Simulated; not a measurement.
# KIO3: maximally localised Wannier functions

Where do the localised orbitals of KIO3 sit, how far are they spread, and how do the settings change that? Plan: PBE, anion s p, 4×4×4; PBE, anion s p, 6×6×6; PBE, anion p, 4×4×4; PBE, cation s and anion p, disentangled, 4×4×4; r2SCAN, anion s p, 4×4×4; r2SCAN, cation s and anion p, disentangled, 4×4×4; r2SCAN, anion p, 4×4×4 (level, trial orbitals, Wannier mesh).

Program: an electronic-structure code. Level of theory: plane waves, PAW. These are calculated values, not measurements.

2 further runs of the same task are left out: 2 that didn't finish.

## Step 1: Starting point

Symmetry: R3m, No. 160, trigonal system. The conventional cell has a = 6.239 Å, b = 6.239 Å, c = 7.950 Å, α = 90.00°, β = 90.00°, γ = 120.00°. K (site symmetry 3m) has 9 O at 2.94 to 3.17 Å as nearest neighbours. I (site symmetry 3m) is surrounded by 3 O at 1.82 Å. O (site symmetry m) has 1 I at 1.82 Å as nearest neighbours.

As a file:

```
CELL_PARAMETERS angstrom
3.11966 1.80113 2.65007
-3.11966 1.80113 2.65007
0.00000 -3.60227 2.65007
ATOMIC_POSITIONS crystal
K 0.00236 0.00236 0.00236
I 0.50663 0.50663 0.50663
O 0.54703 0.10185 0.54703
O 0.54703 0.54703 0.10185
O 0.10185 0.54703 0.54703
```

The cell was relaxed beforehand with r2SCAN; those runs aren't shown. No run includes spin-orbit coupling, which matters for I.

## Step 2: PBE, anion s p, 4×4×4

Input file input.yaml:

```yaml
crystal:
  lattice:
    - [3.1196559604, 1.8011342085, 2.6500699174]
    - [-3.1196559604, 1.8011342085, 2.6500699174]
    - [0.0, -3.6022684171, 2.6500699174]
  atoms:
    - { symbol: K, position: [0.0023598138, 0.0023598138, 0.0023598138] }
    - { symbol: I, position: [0.5066299844, 0.5066299844, 0.5066299844] }
    - { symbol: O, position: [0.5470288037, 0.1018525946, 0.5470288037] }
    - { symbol: O, position: [0.5470288037, 0.5470288037, 0.1018525946] }
    - { symbol: O, position: [0.1018525946, 0.5470288037, 0.5470288037] }
kpoints:
  mp_grid: { grid: [4, 4, 4] }
  band_path:
    path:
      - [[0.0, 0.0, 0.0], [0.5, 0.5, 0.5], [0.5253790662789, 0.4746209337211, 0.5]]
      - [[0.5, -0.4746209337211, 0.4746209337211], [0.5, 2.821428197165e-17, -7.125214489055e-18], [0.0, 0.0, 0.0], [0.4873104668606, -0.4873104668606, -8.412553877284e-18]]
      - [[0.5126895331394, -1.425042897811e-17, 0.4873104668606], [0.5, 5.64285639433e-17, 0.5], [0.0, 0.0, 0.0]]
    npoints: 10
hamiltonian:
  xc: pbe
scf:
  occupations: { method: fixed }
  n_extra_bands: 6
output:
  forces: false
  stress: false
  eigenvalues: true
  wannier:
    kmesh: [4, 4, 4]
    projections:
      - { species: O, l: s, shell: 2 }
      - { species: O, l: p, shell: 2 }
      - { species: I, l: s, shell: 5 }
      - { species: I, l: p, shell: 5 }
    minimise: true
    write_hr: true
    conv_tol: 1.0e-08
    max_iter: 3000
```

The run is started by

```bash
$ dft run input.yaml --threads 2 --pin off --max-ram 20275MiB --backend cpu --events-out ev --progress --plain --runs-dir out
```

The log of the run:

```text
scf.n_extra_bands = 6 over 22 filled bands (N_el = 44.0): the run solves 28 bands
Engine: dft, x86_64-unknown-linux-gnu
Pseudopotentials: kind: paw
Pseudopotential: K, paw, valence charge 9, recommended cutoff 420 eV (normal), K.paw
Pseudopotential: I, paw, valence charge 17, recommended cutoff 420 eV (normal), I.paw
Pseudopotential: O, paw, valence charge 6, recommended cutoff 420 eV (normal), O.paw
Functional definition: PBE
  parameter kappa = 0.804
  parameter beta = 0.06672455060314922
  exchange = pbe_x(kappa = kappa, mu = beta*pi^2/3)
  correlation = pbe_c(beta = beta)
Crystal: 5 atoms, lattice volume = 89.343 Å³
Basis set: ecut = 420 eV, 1767 PW (Γ)
Bands: 28, of which v1, the nominal top of the filled ones, is band 22 counted from 1 (21 counted from 0)
Symmetry: 6 space group operations
Space group: R3m (ITA 160), of the structure as read, at distance tolerance 4.5e-5 Å
k-points: 13 of 64 (time reversal used)
Non-local potential: K, projectors of the file, l = 0: 3, l = 1: 2, l = 2: 2
Non-local potential: I, projectors of the file, l = 0: 2, l = 1: 2, l = 2: 2, l = 3: 2
Non-local potential: O, projectors of the file, l = 0: 2, l = 1: 2, l = 2: 1
PAW form: soft (Blöchl's): semilocal exchange-correlation on the pseudo side does not see the compensation charge
PAW one-centre angular grid: K, 110 points (default); XC on 64 Gauss nodes
PAW one-centre angular grid: I, 590 points (default); XC on 64 Gauss nodes
PAW one-centre angular grid: O, 110 points (default); XC on 64 Gauss nodes
Initial density: superposition of atomic densities (neutral atoms: chi_scale 0, normalization atom), corrected by the library's trained network
Initial wavefunctions: pseudopotential atomic-orbital guess
Functional: x = pbe(κ = 0.804, μ = 0.2195149727645171), c = pbe(β = 0.06672455060314922)
SCF iter   1: F=—  HF=-10750.118542 eV  |F-HF|=—  |Δ(HF+E_count)|=         —  Δρ=2.74e-3  dr2=2.80e-3  ethr=1.77e-3  ⟨swp⟩=5.0  Hψ=1698  notcnv=0  defer=48
preconditioner: auto → Resta (q_TF=auto, 2.425 Å⁻¹)  ε∞=3.4  [insulator: Δε(μ)=2.596 eV  Ē_g=14.489 eV  n_scr=20 (ndim 8)  ℏωp=22.2 eV  f_vac=0.096  ε∞_Penn≈3.4]
SCF iter   2: F=—  HF=-10750.118386 eV  |F-HF|=—  |Δ(HF+E_count)|=   1.56e-4  Δρ=1.38e-3  dr2=5.84e-4  ethr=6.37e-6  ⟨swp⟩=3.0  Hψ=806  notcnv=0  defer=51
SCF iter   3: F=—  HF=-10750.118924 eV  |F-HF|=—  |Δ(HF+E_count)|=   5.38e-4  Δρ=4.60e-4  dr2=1.11e-4  ethr=1.33e-6  ⟨swp⟩=2.8  Hψ=641  notcnv=0  defer=51
SCF iter   4: F=—  HF=-10750.118988 eV  |F-HF|=—  |Δ(HF+E_count)|=   6.47e-5  Δρ=1.22e-4  dr2=1.15e-5  ethr=2.53e-7  ⟨swp⟩=2.0  Hψ=478  notcnv=0  defer=50
SCF iter   5: F=—  HF=-10750.118992 eV  |F-HF|=—  |Δ(HF+E_count)|=   3.86e-6  Δρ=4.35e-5  dr2=1.64e-6  ethr=2.62e-8  ⟨swp⟩=2.0  Hψ=483  notcnv=0  defer=50
SCF iter   6: F=—  HF=-10750.118994 eV  |F-HF|=—  |Δ(HF+E_count)|=   2.40e-6  Δρ=1.21e-5  dr2=1.50e-7  ethr=3.73e-9  ⟨swp⟩=2.0  Hψ=502  notcnv=0  defer=50
SCF iter   7: F=-10750.118995 eV  HF=-10750.118995 eV  |F-HF|=5.20e-9  |Δ(HF+E_count)|=   2.35e-7  Δρ=2.49e-6  dr2=4.83e-9  ethr=2.27e-10  ⟨swp⟩=11.5  Hψ=1781  notcnv=0
SCF 1 converged in 7 iterations: F = -10750.118995 eV  dr2 = 4.83e-9
NSCF: frozen V_eff on 73 k-points
NSCF: frozen V_eff on 16 k-points
the Wannier pass solved 16 of the 64 points of its mesh, and has the states at the others by symmetry: states obtained by the crystal's operations at points that were solved too leave a residual of 3.15e-13 eV (read by the count's bands and the next), within 1.11e-5 eV
NSCF: frozen V_eff on 16 k-points
the Wannier pass solved 16 of the 64 points of its mesh, and has the states at the others by symmetry: states obtained by the crystal's operations at points that were solved too leave a residual of 4.13e-13 eV (read by the count's bands and the next), within 1.11e-5 eV
SCF converged after 7 iterations
Free energy (F): -10750.118995 eV
Harris-Foulkes:  -10750.118995 eV  (|F-HF|=5.20e-9)
Internal energy: -10750.118995 eV  (E = F + TS)
E sigma→0 (E₀):  -10750.118995 eV
Fermi energy:    5.331269 eV
--- Per-component energies (eV) ---
  E_band       = -544.706392
  E_kinetic    = 971.497374
  E_local      = -3942.341185  (includes V_loc(G=0)·N_el)
  E_nonlocal   = 65.348470
  E_hartree    = 1743.644736
  E_xc         = -485.700597
  E_vxc        = -577.348102  (∫ρ·V_xc dr)
  E_paw        = -6070.564152  (= ΣΔE_a)
  E_vpaw       = -549.160039  (= ΣTr[D̂ρ^β])
  E_aug_tail   = 0.007465  (compensation charges beyond the density's cutoff)
  E_ewald      = -3032.011106
  E_smearing   = -0.000000  (= −TS)
  E_closure    = 0.000000  (closes the sum)
  Σ components = -10750.118995   (vs F -10750.118995, Δ=0.00e0)
--- Band table (eV; the first three rows and the last of 13) ---
  k-point 0: bands = ["-41.7387", "-41.7387", "-41.6229", "-41.6229", "-41.5706", "-22.9661", "-15.0259", "-11.9432", "-11.9432", "-6.4587", "-6.4379", "-6.4379", "-4.0697", "-1.0025", "-1.0025", "-0.7978", "3.5292", "3.5292", "3.7900", "3.8120", "3.8120", "4.0477", "10.3509", "12.1572", "12.1572", "12.6941", "12.8123", "12.8123"]
  k-point 1: bands = ["-41.7387", "-41.7385", "-41.6230", "-41.6228", "-41.5706", "-22.9641", "-14.9450", "-12.0797", "-11.9385", "-6.4655", "-6.4368", "-6.4358", "-4.6003", "-1.0356", "-0.9491", "0.4097", "3.3417", "3.3576", "3.6163", "3.7905", "4.0121", "4.0188", "10.5880", "11.3124", "11.8892", "12.6108", "13.0844", "13.3098"]
  k-point 2: bands = ["-41.7387", "-41.7383", "-41.6230", "-41.6227", "-41.5706", "-22.9621", "-14.8561", "-12.2245", "-11.9338", "-6.4779", "-6.4357", "-6.4353", "-4.9556", "-0.9796", "-0.8935", "1.3512", "3.2107", "3.2865", "3.6488", "3.7659", "3.9663", "4.0989", "9.4988", "11.7020", "11.7899", "12.7064", "13.4284", "13.5577"]
  k-point 12: bands = ["-41.7382", "-41.7382", "-41.6227", "-41.6227", "-41.5707", "-22.9558", "-14.4952", "-12.2731", "-12.2731", "-6.7789", "-6.4996", "-6.4996", "-6.4244", "1.2277", "1.2365", "1.2365", "2.6110", "2.6110", "4.2011", "4.2011", "4.5485", "5.3313", "7.9294", "7.9294", "9.3567", "13.3323", "14.6357", "14.6357"]
Wannier search: line search 1 of at most 3000: gauge-dependent spread (as the search counts it) 4.6635162 Å², largest recent change 7.6e-1 Å² and fall left 5.2e-3 Å² against conv_tol 1.0e-8 Å², 0 stops escaped
```

Run time: 7.3 s. Hardware: 2 threads of AMD EPYC 7R13 (Zen 3), shared host; peak memory 0.59 GiB.

wannier.win names the bands that the functions span: 7-9, 14-22, combinations of 10-26 (counted from 1; 22 are filled). Combinations are drawn from entangled bands, so such a model needn't follow any one band.

The head of wannier.spreads.toml:

```toml
omega_i_ang2 = 12.876301174967239
omega_d_ang2 = 0.012495885414507704
omega_od_ang2 = 2.1402904529970668
omega_total_ang2 = 15.029087513378814
least_projectability = 0.7563711547606335
# wannier90.x and postw90.x on this run's .mmn sum over other b-vectors or weights: another spread, other centres, another Hall conductivity
b_vectors_match_mmn = false
n_iter = 58
converged = true
rejected_fitted_steps = 1
```

The functions (centres in Å, on-site energies from the top of the filled bands):

```
 n       x       y      z  spread (Å²)  on-site (eV)  nearest atoms  distance (Å)
 1   1.125  -0.650  3.362        0.704        -8.192             O3          0.36
 2   0.000   1.299  3.362        0.704        -8.192             O4          0.36
 3  -1.125  -0.650  3.362        0.704        -8.192             O5          0.36
 4   1.514  -0.563  2.996        0.688        -4.931             O3          0.32
 5   1.590  -0.918  3.403        0.755        -4.585             O3          0.33
 6   1.245  -1.030  2.996        0.688        -4.931             O3          0.32
 7  -0.269   1.593  2.996        0.688        -4.931             O4          0.32
 8   0.269   1.593  2.996        0.688        -4.931             O4          0.32
 9   0.000   1.836  3.403        0.755        -4.585             O4          0.33
10  -1.514  -0.563  2.996        0.688        -4.931             O5          0.32
11  -1.590  -0.918  3.403        0.755        -4.585             O5          0.33
12  -1.245  -1.030  2.996        0.688        -4.931             O5          0.32
13   0.000   0.000  3.539        2.066        -1.404             I2          0.49
14   0.494   0.285  4.367        1.487        -2.185             I2          0.66
15  -0.494   0.285  4.367        1.487        -2.185             I2          0.66
16   0.000  -0.570  4.367        1.487        -2.185             I2          0.66
```

The largest hoppings ⟨m, 0|H|n, R⟩, one of each Hermitian pair (signs follow the phases of the functions):

```
m   n      R  distance (Å)  t (eV)
3  13  0 0 0          1.31  -4.344
1  13  0 0 0          1.31  -4.344
2  13  0 0 0          1.31  -4.344
2   7  0 0 0          0.54   4.157
1   4  0 0 0          0.54   4.157
3  12  0 0 0          0.54   4.157
3  10  0 0 0          0.54   4.157
1   6  0 0 0          0.54   4.157
```

Interpolated bands at the corners of the path, eV from the top of the filled bands (the lowest 8 left out):

```
point     e9    e10    e11    e12    e13   e14   e15   e16
    Γ  -1.80  -1.54  -1.52  -1.52  -1.28  6.83  6.83  7.31
    T  -2.72  -1.13  -1.13  -0.78   0.00  2.60  2.60  4.03
  H_2  -2.72  -1.14  -1.13  -0.79  -0.01  2.61  2.63  4.05
  H_0  -2.72  -1.14  -1.13  -0.79  -0.01  2.61  2.63  4.05
    L  -2.04  -1.68  -1.57  -1.36  -1.23  4.17  6.37  6.46
    Γ  -1.80  -1.54  -1.52  -1.52  -1.28  6.83  6.83  7.31
  S_0  -2.41  -1.61  -1.59  -0.91  -0.56  3.29  3.97  6.12
  S_2  -2.41  -1.61  -1.59  -0.91  -0.56  3.29  3.97  6.12
    F  -2.41  -1.61  -1.58  -0.90  -0.56  3.28  3.96  6.12
    Γ  -1.80  -1.54  -1.52  -1.52  -1.28  6.83  6.83  7.31
```

Along the path each interpolated band stays within 0.02, 0.01, 0.01, 0.09, 0.02, 0.02, 0.03, 0.01, 0.01, 0.01, 0.01, 0.01 and so on, 0.40 at most for the rest, eV of the nearest computed level, from the lowest band up.

## Step 3: PBE, anion s p, 6×6×6

Changes to input.yaml since step 2:

```diff
@@ -29,3 +29,3 @@
   wannier:
-    kmesh: [4, 4, 4]
+    kmesh: [6, 6, 6]
     projections:
```

The run is started by

```bash
$ dft run input.yaml --threads 2 --pin off --max-ram 20275MiB --backend cpu --events-out ev --progress --plain --runs-dir out
```

The log of the run (excerpt; [...] marks lines left out):

```text
scf.n_extra_bands = 6 over 22 filled bands (N_el = 44.0): the run solves 28 bands
[...]
[... 5 set-up lines as earlier in the session ...]
[...]
SCF converged after 7 iterations
Free energy (F): -10750.118995 eV
[...]
E sigma→0 (E₀):  -10750.118995 eV
Fermi energy:    5.331269 eV
[...]
--- Band table (eV; the first three rows and the last of 13) ---
[...]
Wannier search: line search 1 of at most 3000: gauge-dependent spread (as the search counts it) 4.7191164 Å², largest recent change 8.4e-1 Å² and fall left 3.0e-3 Å² against conv_tol 1.0e-8 Å², 0 stops escaped
```

Run time: 13 s. Hardware: 2 threads of AMD EPYC 7R13 (Zen 3), shared host; peak memory 0.81 GiB.

wannier.win names the bands that the functions span: 7-9, 14-22, combinations of 10-26 (counted from 1; 22 are filled). Combinations are drawn from entangled bands, so such a model needn't follow any one band.

The head of wannier.spreads.toml:

```toml
omega_i_ang2 = 14.215099381527352
omega_d_ang2 = 0.012804138024994638
omega_od_ang2 = 2.129982785493028
omega_total_ang2 = 16.357886305045376
least_projectability = 0.7563711547606351
# wannier90.x and postw90.x on this run's .mmn sum over other b-vectors or weights: another spread, other centres, another Hall conductivity
b_vectors_match_mmn = false
n_iter = 61
converged = true
rejected_fitted_steps = 1
```

The functions (centres in Å, on-site energies from the top of the filled bands):

```
 n       x       y      z  spread (Å²)  on-site (eV)  nearest atoms  distance (Å)
 1   1.124  -0.649  3.359        0.781        -8.211             O3          0.36
 2   0.000   1.297  3.359        0.781        -8.211             O4          0.36
 3  -1.124  -0.649  3.359        0.781        -8.211             O5          0.36
 4   1.516  -0.564  2.997        0.716        -4.914             O3          0.32
 5   1.586  -0.916  3.406        0.803        -4.589             O3          0.33
 6   1.246  -1.031  2.997        0.716        -4.914             O3          0.32
 7  -0.269   1.595  2.997        0.716        -4.914             O4          0.32
 8   0.270   1.595  2.997        0.716        -4.914             O4          0.32
 9   0.000   1.831  3.406        0.803        -4.589             O4          0.33
10  -1.516  -0.564  2.997        0.716        -4.914             O5          0.32
11  -1.586  -0.916  3.406        0.803        -4.589             O5          0.33
12  -1.246  -1.031  2.997        0.716        -4.914             O5          0.32
13   0.000   0.000  3.545        2.506        -1.370             I2          0.48
14  -0.491   0.284  4.363        1.600        -2.204             I2          0.66
15   0.491   0.284  4.363        1.600        -2.204             I2          0.66
16   0.000  -0.567  4.363        1.600        -2.204             I2          0.66
```

Along the path each interpolated band stays within 0.02, 0.00, 0.00, 0.07, 0.01, 0.01, 0.03, 0.00, 0.00, 0.00, 0.01, 0.01 and so on, 0.48 at most for the rest, eV of the nearest computed level, from the lowest band up.

(Continued in part 2 of 3.)
